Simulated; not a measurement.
# One structure type (Fm-3m), one member withheld

Method: DFT, PBE, all-electron LAPW, scalar-relativistic.

All cells have space group Fm-3m and are held fixed (conventional cell and sites). Prototypes and MP cells are computed structures that needn't be known or stable phases of these compounds. Gaps are the smallest over the k mesh and a high-symmetry path; Bader charges come from PAW runs of the same cells. Open d or f shells run without spin or U come out metallic where the real compound may not be. Semilocal functionals give too small gaps and can close them; gaps under 0.4 eV may also close off the mesh. Rows with a moment start ferromagnetic; other orders may lie lower, and can open a gap.

No spin–orbit coupling, which matters for the heavy atoms here.

Se: a = 4.33 Å, b = 4.33 Å, c = 4.33 Å; Se 4a (0.000 0.000 0.000); 16×16×16 mesh, smearing 0.03 eV, fcc type, relaxed by us
F: a = 3.43 Å, b = 3.43 Å, c = 3.43 Å; F 4a (0.000 0.000 0.000); 16×16×16 mesh, smearing 0.05 eV, fcc type, relaxed by us
Au: a = 4.09 Å, b = 4.09 Å, c = 4.09 Å; Au 4a (0.000 0.000 0.000); 14×14×14 mesh, smearing 0.08 eV, COD 9013036, measured, may be off
Mo: a = 4.03 Å, b = 4.03 Å, c = 4.03 Å; Mo 4a (0.000 0.000 0.000); 17×17×17 mesh, smearing 0.08 eV, COD 1534907, reported
Co: a = 3.51 Å, b = 3.51 Å, c = 3.51 Å; Co 4a (0.000 0.000 0.000); 18×18×18 mesh, smearing 0.05 eV, MP-relaxed cell mp-102
Th: a = 5.08 Å, b = 5.08 Å, c = 5.08 Å; Th 4a (0.000 0.000 0.000); 12×12×12 mesh, smearing 0.08 eV, COD 9008485, reported

```tsv
compound	P (GPa)	gap (eV)	cell moment (μB)
Se	0.0	none	unpolarised run
F	-0.1	none	unpolarised run
Mo	-4.6	none	unpolarised run
Co	1.0	none	1.6
Th	-0.9	none	unpolarised run
```

Task: Predict the row of Au (no spin polarisation).

Result: P (GPa): 7.8, gap (eV): none.

Run times: 12 timed runs behind this needed 2.9 to 32 s of wall time each (median 7.2 s), on one thread of Arm Neoverse V2 (where recorded). Launch command of the longest: `dft run input.yaml --threads 1 --pin off --max-ram 3072MiB --backend cpu --events-out ev --progress --plain --runs-dir out`. Some hosts were shared, so the times are rough. The program was a development build.
